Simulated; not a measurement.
Runs of the program on TiNi. The structure is orthorhombic, space group Pmma (No. 51). Conventional cell: a = 4.086 Å, b = 2.856 Å, c = 4.587 Å, α = 90.00°, β = 90.00°, γ = 90.00°. Ni (site symmetry mm2) is surrounded by 8 Ti at 2.52 to 2.89 Å and 4 Ni at 2.62 to 2.86 Å. Around Ti (site symmetry mm2) lie 8 Ni at 2.52 to 2.89 Å and 2 Ti at 2.86 Å. The cell comes from a database or a generator and needn't be the stable form of this composition.

| task | level | cutoff (eV) | basis error allowed | pressure (GPa) | moment (μB) | largest force (eV/Å) |
| --- | --- | --- | --- | --- | --- | --- |
| band structure | LDA | 272 | 0.002 eV/atom | (a) | 0.00 | 0.11 |
| single point | PBEsol | 294 | 0.001 eV/atom | -2.9 | 0.00 | 0.08 |
| band structure | r2SCAN | 273 | 0.002 eV/atom | 0.0 | 0.00 | 0.04 |
| band structure | PBEsol | 272 | 0.002 eV/atom | -2.9 | 0.00 | 0.08 |

Alike in all rows: potentials or basis all-electron LAPW, scalar-relativistic; spin collinear, ferromagnetic start; cell as given; k mesh 7 × 9 × 6; smearing fermi-dirac 0.05 eV.

**Question.** Estimate the missing entries.

**Answer.** (a) -8.5.

Not every run made on this cell is shown here.

Wall time of the runs with 4 atoms in the input: PBEsol band structure, 25 s; LDA band structure, 26 s; PBEsol single point, 39 s; r2SCAN band structure, 45 s. They ran on 4 threads of Arm Neoverse V1 or Intel Xeon 6975P-C (Granite Rapids). This isn't a like-for-like benchmark. The hosts were shared, so the times are rough. The program was a development build.
